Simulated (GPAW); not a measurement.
# InTe (Pm-3m) in GPAW: convergence with k mesh

Aim: find how far k mesh must go before the results for InTe settle, at PBEsol. This setting moves, with any that are tied to it; all else stays.

All numbers are computed with GPAW 26.7.0; they aren't measurements. Logs are shortened: lines on timing, memory, paths and dates and some standing lists are left out, and cuts for length are marked. The log counts tension as positive stress, the text compression.

## (1) Starting point

Symmetry: Pm-3m, No. 221, cubic system. The conventional cell has a = 3.882 Å, b = 3.882 Å, c = 3.882 Å, α = 90.00°, β = 90.00°, γ = 90.00°. Te (site symmetry m-3m) is surrounded by 8 In at 3.36 Å. In (site symmetry m-3m) has 8 Te at 3.36 Å as nearest neighbours.

The cell comes from a database or a generator and needn't be the stable form of this composition.

## (2) With k mesh 2 × 2 × 2

The input, run.py:

```python
from ase.dft.bandgap import bandgap
from ase.io import read, write
from ase.units import GPa
from gpaw import GPAW, PW, setup_paths

setup_paths.insert(0, '.')

atoms = read('InTe.xyz')

calc = GPAW(mode=PW(600),
            xc='PBEsol',
            kpts={'size': (2, 2, 2), 'gamma': True},
            occupations={'name': 'fermi-dirac', 'width': 0.05},
            nbands=18,
            convergence={'density': 1e-05, 'energy': 1e-05},
            maxiter=100,
            txt='gpaw.txt')
atoms.calc = calc
energy = atoms.get_potential_energy()
forces = atoms.get_forces()
stress = atoms.get_stress()
calc.write('gs.gpw')
write('result.traj', atoms)
print(f'Energy: {energy:.6f} eV')
print('Forces (eV/A):')
print(forces.round(4))
print('Stress (GPa):', (stress / GPa).round(3))
print('Fermi level:', round(calc.get_fermi_level(), 4), 'eV')
print(f'Gap: {bandgap(calc)[0]:.4f} eV, direct: {bandgap(calc, direct=True)[0]:.4f} eV')
```

The input, InTe.xyz:

```xyz
2
Lattice="3.8823560000 0.0000000000 0.0000000000 0.0000000000 3.8823560000 0.0000000000 0.0000000000 0.0000000000 3.8823560000" Properties=species:S:1:pos:R:3 pbc="T T T"
Te     1.9411780000      1.9411780000      1.9411780000
In     0.0000000000      0.0000000000      0.0000000000
```

Potentials or basis: PAW data sets generated in the run's folder for this functional, pw.

Run with:

```console
> gpaw-setup -f PBEsol In Te
> OMP_NUM_THREADS=1 python run.py
```

It took 8.1 s on 1 thread of Arm Neoverse V1, shared host; peak memory 0.16 GiB.

What came out:

* Free energy: -5.9766 eV
* Pressure: -3.2 GPa
* Band gap on the k mesh: none (metal or under the smearing width)

## (3) With k mesh 3 × 3 × 3

Edit run.py of step 2 so:

```diff
@@ -11,3 +11,3 @@
             xc='PBEsol',
-            kpts={'size': (2, 2, 2), 'gamma': True},
+            kpts={'size': (3, 3, 3), 'gamma': True},
             occupations={'name': 'fermi-dirac', 'width': 0.05},
```

InTe.xyz is that of step 2.

Potentials or basis: PAW data sets generated in the run's folder for this functional, pw.

Run with:

```console
> gpaw-setup -f PBEsol In Te
> OMP_NUM_THREADS=1 python run.py
```

It took 7.9 s on 1 thread of Arm Neoverse V1, shared host; peak memory 0.16 GiB.

What came out:

```yaml
Free_energy: -6.5169 eV
Pressure: -0.8 GPa
Band_gap_on_the_k_mesh: none (metal or under the smearing width)
```

## (4) With k mesh 4 × 4 × 4

Edit run.py of step 3 so:

```diff
@@ -11,3 +11,3 @@
             xc='PBEsol',
-            kpts={'size': (3, 3, 3), 'gamma': True},
+            kpts={'size': (4, 4, 4), 'gamma': True},
             occupations={'name': 'fermi-dirac', 'width': 0.05},
```

InTe.xyz is that of step 3.

Run with:

```console
> gpaw-setup -f PBEsol In Te
> OMP_NUM_THREADS=1 python run.py
```

Run time: 11 s. Hardware: 1 thread of Arm Neoverse V1, shared host; peak memory 0.17 GiB.

It converged, with:

* Free energy: -6.8450 eV
* Pressure: -3.1 GPa
* Band gap on the k mesh: none (metal or under the smearing width)

## (5) With k mesh 5 × 5 × 5

Edit run.py of step 4 so:

```diff
@@ -11,3 +11,3 @@
             xc='PBEsol',
-            kpts={'size': (4, 4, 4), 'gamma': True},
+            kpts={'size': (5, 5, 5), 'gamma': True},
             occupations={'name': 'fermi-dirac', 'width': 0.05},
```

InTe.xyz is that of step 4.

Run with:

```console
> gpaw-setup -f PBEsol In Te
> OMP_NUM_THREADS=1 python run.py
```

Wall time 11 s (1 thread of Arm Neoverse V1, shared host); peak memory 0.17 GiB.

The run converged. Its results:

| Quantity | Value |
| --- | --- |
| Free energy | -6.8268 eV |
| Pressure | -2.1 GPa |
| Band gap on the k mesh | none (metal or under the smearing width) |

## (6) With k mesh 6 × 6 × 6

Edit run.py of step 5 so:

```diff
@@ -11,3 +11,3 @@
             xc='PBEsol',
-            kpts={'size': (5, 5, 5), 'gamma': True},
+            kpts={'size': (6, 6, 6), 'gamma': True},
             occupations={'name': 'fermi-dirac', 'width': 0.05},
```

InTe.xyz is that of step 5.

Potentials or basis: PAW data sets generated in the run's folder for this functional, pw.

Run with:

```console
> gpaw-setup -f PBEsol In Te
> OMP_NUM_THREADS=1 python run.py
```

It took 15 s on 1 thread of Arm Neoverse V1, shared host; peak memory 0.18 GiB.

The run converged. Its results:

```
Free energy            : -6.9353 eV
Pressure               : -3.2 GPa
Band gap on the k mesh : none (metal or under the smearing width)
```

## (7) With k mesh 8 × 8 × 8

Edit run.py of step 6 so:

```diff
@@ -11,3 +11,3 @@
             xc='PBEsol',
-            kpts={'size': (6, 6, 6), 'gamma': True},
+            kpts={'size': (8, 8, 8), 'gamma': True},
             occupations={'name': 'fermi-dirac', 'width': 0.05},
```

InTe.xyz is that of step 6.

Run with:

```console
> gpaw-setup -f PBEsol In Te
> OMP_NUM_THREADS=1 python run.py
```

Wall time 23 s (1 thread of Arm Neoverse V1, shared host); peak memory 0.2 GiB.

The run converged. Its results:

- Free energy: -6.9437 eV
- Pressure: -3.1 GPa
- Band gap on the k mesh: none (metal or under the smearing width)

## (8) With k mesh 9 × 9 × 9

Edit run.py of step 7 so:

```diff
@@ -11,3 +11,3 @@
             xc='PBEsol',
-            kpts={'size': (8, 8, 8), 'gamma': True},
+            kpts={'size': (9, 9, 9), 'gamma': True},
             occupations={'name': 'fermi-dirac', 'width': 0.05},
```

InTe.xyz is that of step 7.

Potentials or basis: PAW data sets generated in the run's folder for this functional, pw.

Run with:

```console
> gpaw-setup -f PBEsol In Te
> OMP_NUM_THREADS=1 python run.py
```

gpaw.txt:

```text
__  _  _
 | _ |_)|_||  |
 |__||  | ||/\| - 26.7.0

Input parameters:
  mode=PW(ecut=600.0),
  convergence={'density': 1e-05, 'energy': 1e-05},
  kpts=MonkhorstPack(size=(9, 9, 9), gamma=True),
  maxiter=100,
  nbands=18,
  occupations=Occupations(name='fermi-dirac', width=0.05),
  xc=XC(name='PBEsol')

Diagonalizing LCAO Hamiltonian
Converting LCAO to pw mode
   .---------.
  /|         |
 * |         |
 | |         |
 | |   Te    |
 | .---------.
 |/         /
 In--------*

Atoms  # Å, Bohr magnetons
|   | symbol |        x |        y |        z |    initial magnetic moments |
|---|--------|----------|----------|----------|-----------------------------|
| 0 |     Te | 1.941178 | 1.941178 | 1.941178 | ( 0.0000,  0.0000,  0.0000) |
| 1 |     In | 0.000000 | 0.000000 | 0.000000 | ( 0.0000,  0.0000,  0.0000) |

Unit cell  # Å
| periodic |        x |        y |        z |  lengths |    angles |
|----------|----------|----------|----------|----------|-----------|
|      yes | 3.882356 | 0.000000 | 0.000000 | 3.882356 | 90.000000 |
|      yes | 0.000000 | 3.882356 | 0.000000 | 3.882356 | 90.000000 |
|      yes | 0.000000 | 0.000000 | 3.882356 | 3.882356 | 90.000000 |

Number of symmetries: 48
Symmetry operations  # r_c * U_cc + t_c -> r_c
|    | kind |            matrix            |
|----|------|------------------------------|
|  0 |  E   |  1, 0, 0,  0, 1, 0,  0, 0, 1 |
|  1 |  σ   |  1, 0, 0,  0, 1, 0,  0, 0,-1 |
|  2 |  σ   |  1, 0, 0,  0, 0, 1,  0, 1, 0 |
|  3 |  C4  |  1, 0, 0,  0, 0, 1,  0,-1, 0 |
|  4 |  C4  |  1, 0, 0,  0, 0,-1,  0, 1, 0 |
|  5 |  σ   |  1, 0, 0,  0, 0,-1,  0,-1, 0 |
|  6 |  σ   |  1, 0, 0,  0,-1, 0,  0, 0, 1 |
|  7 |  C2  |  1, 0, 0,  0,-1, 0,  0, 0,-1 |
|  8 |  σ   |  0, 1, 0,  1, 0, 0,  0, 0, 1 |
|  9 |  C2  |  0, 1, 0,  1, 0, 0,  0, 0,-1 |
| 10 |  C3  |  0, 1, 0,  0, 0, 1,  1, 0, 0 |
| 11 |  S6  |  0, 1, 0,  0, 0, 1, -1, 0, 0 |
| 12 |  S6  |  0, 1, 0,  0, 0,-1,  1, 0, 0 |
| 13 |  C3  |  0, 1, 0,  0, 0,-1, -1, 0, 0 |
| 14 |  C4  |  0, 1, 0, -1, 0, 0,  0, 0, 1 |
| 15 |  S4  |  0, 1, 0, -1, 0, 0,  0, 0,-1 |
| 16 |  C3  |  0, 0, 1,  1, 0, 0,  0, 1, 0 |
| 17 |  S6  |  0, 0, 1,  1, 0, 0,  0,-1, 0 |
| 18 |  σ   |  0, 0, 1,  0, 1, 0,  1, 0, 0 |
| 19 |  C4  |  0, 0, 1,  0, 1, 0, -1, 0, 0 |
| 20 |  C2  |  0, 0, 1,  0,-1, 0,  1, 0, 0 |
| 21 |  S4  |  0, 0, 1,  0,-1, 0, -1, 0, 0 |
| 22 |  S6  |  0, 0, 1, -1, 0, 0,  0, 1, 0 |
| 23 |  C3  |  0, 0, 1, -1, 0, 0,  0,-1, 0 |
| 24 |  S6  |  0, 0,-1,  1, 0, 0,  0, 1, 0 |
| 25 |  C3  |  0, 0,-1,  1, 0, 0,  0,-1, 0 |
| 26 |  C4  |  0, 0,-1,  0, 1, 0,  1, 0, 0 |
| 27 |  σ   |  0, 0,-1,  0, 1, 0, -1, 0, 0 |
| 28 |  S4  |  0, 0,-1,  0,-1, 0,  1, 0, 0 |
| 29 |  C2  |  0, 0,-1,  0,-1, 0, -1, 0, 0 |
| 30 |  C3  |  0, 0,-1, -1, 0, 0,  0, 1, 0 |
| 31 |  S6  |  0, 0,-1, -1, 0, 0,  0,-1, 0 |
| 32 |  C4  |  0,-1, 0,  1, 0, 0,  0, 0, 1 |
| 33 |  S4  |  0,-1, 0,  1, 0, 0,  0, 0,-1 |
| 34 |  S6  |  0,-1, 0,  0, 0, 1,  1, 0, 0 |
| 35 |  C3  |  0,-1, 0,  0, 0, 1, -1, 0, 0 |
| 36 |  C3  |  0,-1, 0,  0, 0,-1,  1, 0, 0 |
| 37 |  S6  |  0,-1, 0,  0, 0,-1, -1, 0, 0 |
| 38 |  σ   |  0,-1, 0, -1, 0, 0,  0, 0, 1 |
| 39 |  C2  |  0,-1, 0, -1, 0, 0,  0, 0,-1 |
| 40 |  σ   | -1, 0, 0,  0, 1, 0,  0, 0, 1 |
| 41 |  C2  | -1, 0, 0,  0, 1, 0,  0, 0,-1 |
| 42 |  C2  | -1, 0, 0,  0, 0, 1,  0, 1, 0 |
| 43 |  S4  | -1, 0, 0,  0, 0, 1,  0,-1, 0 |
| 44 |  S4  | -1, 0, 0,  0, 0,-1,  0, 1, 0 |
| 45 |  C2  | -1, 0, 0,  0, 0,-1,  0,-1, 0 |
| 46 |  C2  | -1, 0, 0,  0,-1, 0,  0, 0, 1 |
| 47 |  i   | -1, 0, 0,  0,-1, 0,  0, 0,-1 |

BZ-sampling:
  Number of BZ points: 729
  Number of IBZ points: 35

  Monkhorst-Pack size: [9, 9, 9]
  Monkhorst-Pack shift: [0, 0, 0]

K-points  # in reciprocal-cell coordinates
|     |                                coordinates |     weight |
|-----|--------------------------------------------|------------|
|   0 | (  0.00000000,   0.00000000,   0.00000000) | 0.00137174 |
|   1 | (  0.11111111,   0.00000000,   0.00000000) | 0.00823045 |
|   2 | (  0.11111111,   0.11111111,   0.00000000) | 0.01646091 |
|   3 | (  0.11111111,   0.11111111,   0.11111111) | 0.01097394 |
|   4 | (  0.22222222,   0.00000000,   0.00000000) | 0.00823045 |
|   5 | (  0.22222222,   0.11111111,   0.00000000) | 0.03292181 |
|   6 | (  0.22222222,   0.11111111,   0.11111111) | 0.03292181 |
|   7 | (  0.22222222,   0.22222222,   0.00000000) | 0.01646091 |
|   8 | (  0.22222222,   0.22222222,   0.11111111) | 0.03292181 |
|   9 | (  0.22222222,   0.22222222,   0.22222222) | 0.01097394 |
| ... |                                            |            |
|  34 | (  0.44444444,   0.44444444,   0.44444444) | 0.01097394 |

Plane wave coefficients: 1967
Cutoff: 600.0 eV

Spin-components: 1 (collinear spins)
Bands:           18
Projectors:      11
Spin-degeneracy: 2
Datatype:        complex128

Parallelization:
  kpt:    1
  domain: 1
  band:   1

Density:
  Valence electrons: 19.0
  Components: 1
  Grid points: [24 24 24]
  Charge: 0.0  # |e|

Potential:
  Grid points: [24 24 24]

species:
  Te:
    name:    Tellurium
    Z:       52.0
    valence: 6
    core:    46
    charge:  0.0  # [|e|]
    compensation charges:
      type: gauss
      rc: 0.36  # [Å]
      lmax: 2
    cutoffs:
      filter: 2.09  # [Å]
      core: 3.17  # [Å]
    projectors
    | kind |    occ | energy [eV] | rcut [Å] |
    |------|--------|-------------|----------|
    |   5s |  2.000 |     -15.132 |    1.180 |
    |   5p |  4.000 |      -5.970 |    1.196 |
    |    s |        |      12.080 |    1.180 |
    |    p |        |      21.241 |    1.196 |
    |    d |        |       0.000 |    1.238 |

    Using partial waves for Te as LCAO basis

  In:
    name:    Indium
    Z:       49.0
    valence: 13
    core:    36
    charge:  0.0  # [|e|]
    compensation charges:
      type: gauss
      rc: 0.36  # [Å]
      lmax: 2
    cutoffs:
      filter: 2.09  # [Å]
      core: 2.48  # [Å]
    projectors
    | kind |    occ | energy [eV] | rcut [Å] |
    |------|--------|-------------|----------|
    |   5s |  2.000 |      -8.248 |    1.185 |
    |   5p |  1.000 |      -2.521 |    1.244 |
    |   4d | 10.000 |     -18.596 |    1.148 |
    |    s |        |      18.964 |    1.185 |
    |    p |        |      24.691 |    1.244 |
    |    d |        |       8.615 |    1.148 |

    Using partial waves for In as LCAO basis

Reference energy: -344614.517801  # eV

eigensolver:
  PPCG
  Converge bands: occupied
  niter=2

density mixing:
  MSR1-Mixer
  Pratt-step length: 0.05
  Maximum mixing coefficient: 0.75
  Old densities: 10
  SVD Regularization: 0.005
  Good broyden scale: 1.0
  Trust region scale: 1.0
  Backstep threshold: 4.0
  History deletion threshold: 6.0
  Fourier metric: weight=20.0, sigma=0.015

occupation numbers:
  Fermi-Dirac:
    width: 0.0500  # eV

poisson solver:
  ecut: 4800.0  # eV

xc functional:
  name: PBEsol with 2 nearest neighbor stencil

convergence criteria:
- Maximum integral of absolute [dens]ity change: 1e-05 electrons / valence electron
- Maximum [total energy] change in last 3 cyles: 1e-05 eV / valence electron
- Maximum integral of absolute [eigenst]ate change: 4e-08 eV^2 / valence electron
maximum number of iterations: 100

SCF iterations
|iter     | |      energy | eigst |  dens |
|---------|-|-------------|-------|-------|
|iter:   1| |   -7.011590 | -0.34 |       |
|iter:   2| |   -6.997719 | -2.44 | -1.48 |
|iter:   3| |   -6.935061 | -2.59 | -1.51 |
|iter:   4| |   -6.932316 | -3.56 | -2.11 |
|iter:   5| |   -6.932326 | -5.11 | -2.76 |
|iter:   6| |   -6.932345c| -5.87 | -3.24 |
|iter:   7| |   -6.932349c| -6.92 | -3.81 |
|iter:   8| |   -6.932349c| -7.64c| -4.84 |
|iter:   9| |   -6.932349c| -8.26c| -5.26c|

Converged in 9 steps
Energy contributions relative to reference atoms: (reference = -344614.517801)

Energy contributions:
  Kinetic:          13.531296
  Coulomb:         -13.312062
  Zero:              0.271633
  External:          0.000000
  Xc:               -7.418520
  Entropy:          -0.009392
  Spinorbit:         0.000000
  ----------------------------
  Free energy:      -6.937045
  Extrapolated:     -6.932349

dipole moment: (-13.114019, -13.114019, -13.114019)  # |e|*Ang

Fermi level: 6.150
Eigenvalues  # (at kpt = [0.000, 0.000, 0.000])
| band index |      eig [eV] | occ [0-2] |
|------------|---------------|-----------|
|          0 |        -8.080 |     2.000 |
|        ... |               |           |
|          2 |        -7.988 |     2.000 |
|          3 |        -7.988 |     2.000 |
|          4 |        -7.988 |     2.000 |
|          5 |        -5.879 |     2.000 |
|          6 |         2.883 |     2.000 |
|          7 |         4.872 |     2.000 |
[... 8 lines left out ...]
|         16 |        18.046 |     0.000 |
|         17 |        18.049 |     0.000 |

No gap
No difference between direct/indirect transitions

Forces  # eV/Ang
|        x |        y |        z |
|----------|----------|----------|
|  0.00000 |  0.00000 |  0.00000 |  # Te   0
| -0.00000 | -0.00000 | -0.00000 |  # In   1

Stress tensor  # eV/Ang^3
|         x |         y |        z |
|-----------|-----------|----------|
|  0.019322 | -0.000000 | 0.000000 |
| -0.000000 |  0.019322 | 0.000000 |
|  0.000000 |  0.000000 | 0.019322 |

# Writing to gs.gpw (mode='')
```

stdout:

```text
Energy: -6.932349 eV
Forces (eV/A):
[[ 0.  0.  0.]
 [-0. -0. -0.]]
Stress (GPa): [ 3.096  3.096  3.096  0.     0.    -0.   ]
Fermi level: 6.1502 eV
Gap: 0.0000 eV, direct: 0.0000 eV
```

Run time: 23 s. Hardware: 1 thread of Arm Neoverse V1, shared host; peak memory 0.2 GiB.

Results:

- Free energy: -6.9370 eV
- Pressure: -3.1 GPa
- Band gap on the k mesh: none (metal or under the smearing width)

## (9) Summary

```
   k mesh  energy less the tightest run, at zero smearing (meV/atom)  pressure (GPa)  SCF cycles  CPU time (s)  peak memory (GiB)
2 × 2 × 2                                                     487.47           -3.21          10           8.1               0.16
3 × 3 × 3                                                     216.53           -0.76           9           7.9               0.16
4 × 4 × 4                                                      47.28           -3.05           9            11               0.17
5 × 5 × 5                                                      59.60           -2.11           9            11               0.17
6 × 6 × 6                                                       2.15           -3.17           9            15               0.18
8 × 8 × 8                                                      -3.67           -3.08           9            23                0.2
9 × 9 × 9                                                       0.00           -3.10           9            23                0.2
```

Against the tightest run, the pressure stays within 0.1 GPa from 6 × 6 × 6 on. Not settled before the last step: the energy (to 1 meV/atom). Meshes of other sizes hit other points, so gaps and Fermi surfaces needn't settle smoothly. The tightest run that finished is the yardstick and may itself not be fully converged.
